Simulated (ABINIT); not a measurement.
TiSe2:

```
Se Ti
1.0
     3.53600    0.00000    0.00000
    -1.76800    3.06227    0.00000
     0.00000    0.00000    6.00400
Se Ti
2 1
Cartesian
  1.7680 1.0208 4.4718
  0.0000 2.0415 1.5322
  0.0000 0.0000 0.0000
```

Base run:

```yaml
Program: ABINIT 10.8.3 (patched build)
Functional: PBEsol
Potentials_or_basis: JTH PAW PBE v2.0
Cutoff: 408 eV
k_mesh: 7 × 7 × 4
Occupations: fermi-dirac, width 0.05 eV
Spin: no spin polarisation
```

Its results: band gap on the k mesh none (metal or under the smearing width); pressure -2.2 GPa; largest force 0.064 eV/Å.

**Question.** After a change of settings the same cell gave: band gap on the k mesh none (metal or under the smearing width); pressure 1.5 GPa; largest force 0.094 eV/Å. Which change was it?
A. functional from PBEsol to PBE
B. functional from PBEsol to AM05; k mesh from 7 × 7 × 4 to 9 × 9 × 5
C. functional from PBEsol to SOGGA; k mesh from 7 × 7 × 4 to 9 × 9 × 5
D. functional from PBEsol to WC; k mesh from 7 × 7 × 4 to 9 × 9 × 5

**Answer.** A.

PBE binds less tightly than PBEsol, so the same cell stands under more pressure.

Caveats: this functional lacks dispersion, which binds the layers, so the pressure and a relaxed spacing across them are unreliable; the PAW data sets were made with another functional, which shifts forces and pressure a little (some runs).

Timing: 12 timed runs behind this (inputs of 3 atoms) needed 9.5 s to 1.7 min of wall time each (median 68 s), on one thread of Arm Neoverse V1. For example: PBE single point (3 runs), 9.5 to 66 s each; PBEsol single point, 29 s; PBE band structure, 63 s; WC band structure, 80 s; SOGGA band structure, 83 s; AM05 band structure, 90 s. Each time covers all that its run computed. The hosts were shared, so the times are rough.
